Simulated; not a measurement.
Input and command of a calculation (plane waves; scalar-relativistic PAW potentials unless the input names others):

```yaml
crystal:
  lattice:
    - [0.0, 2.454822, 2.454822]
    - [2.454822, 0.0, 2.454822]
    - [2.454822, 2.454822, 0.0]
  atoms:
    - { symbol: Hf, position: [0.0, 0.0, 0.0] }
    - { symbol: "N", position: [0.7235410937, 0.7588196354, 0.7588196354] }
basis:
  ecutwfc: 420
kpoints:
  mp_grid: { grid: [16, 16, 16] }
hamiltonian:
  xc: lda
scf:
  occupations: { method: gaussian, width: 0.15 }
  conv_thr: 0.3
  max_iter: 80
output:
  forces: true
  eigenvalues: true
  stress: true
```

```bash
dft run input.yaml --threads 1 --pin off --max-ram 2560MiB --backend cpu --events-out ev --progress --plain --runs-dir out
```

Problem. Will this input run?

Solution. The program refuses it, because of a keyword of another program (scf.conv_thr: not typed → 0.3). Without that key it is accepted.

Abridged log:
```
Error: YAML parse error: error: line 17 column 3: unknown field `conv_thr`, expected one of max_iter, algorithm, n_extra_bands, self_checks, convergence, lower_state_search, omitted_lower_state_checks, lower_solution_reach, mixing, occupations, eigensolver, initial_density, exx
  --> <input>:17:3
   |
15 | scf:
16 |   occupations: { method: gaussian, width: 0.15 }
17 |   conv_thr: 0.3
   |   ^ unknown field `conv_thr`, expected one of max_iter, algorithm, n_extra_bands, self_checks, convergence, lower_state_search, omitted_lower_state_checks, lower_solution_reach, mixing, occupations, eigensolver, initial_density, exx
18 |   max_iter: 80
19 | output:
   |
```